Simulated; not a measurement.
# Al2O3: the cost of one run

Method: DFT PBE, scalar-relativistic, plane waves, PAW.

1 further run of the same task is left out (set aside as unsound or not needed). Runs told in other sessions of the task aren't counted.

**1. The system as given**

Symmetry: R-3c, No. 167, trigonal system. The conventional cell has a = 4.809 Å, b = 4.809 Å, c = 13.123 Å, α = 90.00°, β = 90.00°, γ = 120.00°. Al (site symmetry 3) has 6 O at 1.87 to 1.99 Å in its first shell of neighbours. O (site symmetry 2) has 4 Al at 1.87 to 1.99 Å in its first shell of neighbours.

Structure file:

```
Al O
1.0
     2.40435    1.38815    4.37448
    -2.40435    1.38815    4.37448
     0.00000   -2.77631    4.37448
Al O
4 6
Direct
  0.85215 0.85215 0.85215
  0.64785 0.64785 0.64785
  0.14785 0.14785 0.14785
  0.35215 0.35215 0.35215
  0.05618 0.44382 0.75000
  0.75000 0.05618 0.44382
  0.44382 0.75000 0.05618
  0.94382 0.55618 0.25000
  0.25000 0.94382 0.55618
  0.55618 0.25000 0.94382
```

It is the result of an earlier relaxation at this level (volume 8.76 Å³/atom; gap on the mesh: 5.85 eV).

**2. Zero of energy**

The reference gives a free energy of -5569.6089 eV, pressure 0.02 GPa, largest force 0.000 eV/Å and gap on the mesh 5.85 eV. It was computed beforehand with the settings of the runs below.

**3. Setting up moving one atom along a line**

Atom 1 (Al) is moved by x along the Cartesian unit vector (0.497, -0.741, 0.452); the cell and all other atoms stay fixed. Forces below are components along that vector, summed over the moved atoms. In a periodic cell its images move with it.

**4. At x = -0.100 Å**

input.yaml

```yaml
crystal:
  lattice:
    - [2.4043544273, 1.3881546758, 4.3744828259]
    - [-2.4043544273, 1.3881546758, 4.3744828259]
    - [0.0, -2.7763093516, 4.3744828259]
  atoms:
    - { symbol: Al, position: [0.8472564594, 0.8679398933, 0.8309199823] }
    - { symbol: Al, position: [0.6478520683, 0.6478520683, 0.6478520683] }
    - { symbol: Al, position: [0.1478520683, 0.1478520683, 0.1478520683] }
    - { symbol: Al, position: [0.3521479317, 0.3521479317, 0.3521479317] }
    - { symbol: O, position: [0.0561765926, 0.4438234074, 0.75] }
    - { symbol: O, position: [0.75, 0.0561765926, 0.4438234074] }
    - { symbol: O, position: [0.4438234074, 0.75, 0.0561765926] }
    - { symbol: O, position: [0.9438234074, 0.5561765926, 0.25] }
    - { symbol: O, position: [0.25, 0.9438234074, 0.5561765926] }
    - { symbol: O, position: [0.5561765926, 0.25, 0.9438234074] }
basis:
  ecutwfc: 420
kpoints:
  mp_grid: { grid: [6, 6, 6] }
hamiltonian:
  xc: pbe
scf:
  occupations: { method: gaussian, width: 0.05 }
output:
  forces: true
  stress: true
  eigenvalues: true
```

Started as:

```sh
> dft run input.yaml --threads 2 --pin off --max-ram 5120MiB --backend cpu --events-out ev --progress --plain --runs-dir out
```

**Question.** How long does this run take on 2 threads of Intel Xeon 6975P-C (Granite Rapids), shared host, and how much memory does it need?

About 7 s, with a peak of 0.55 GiB.
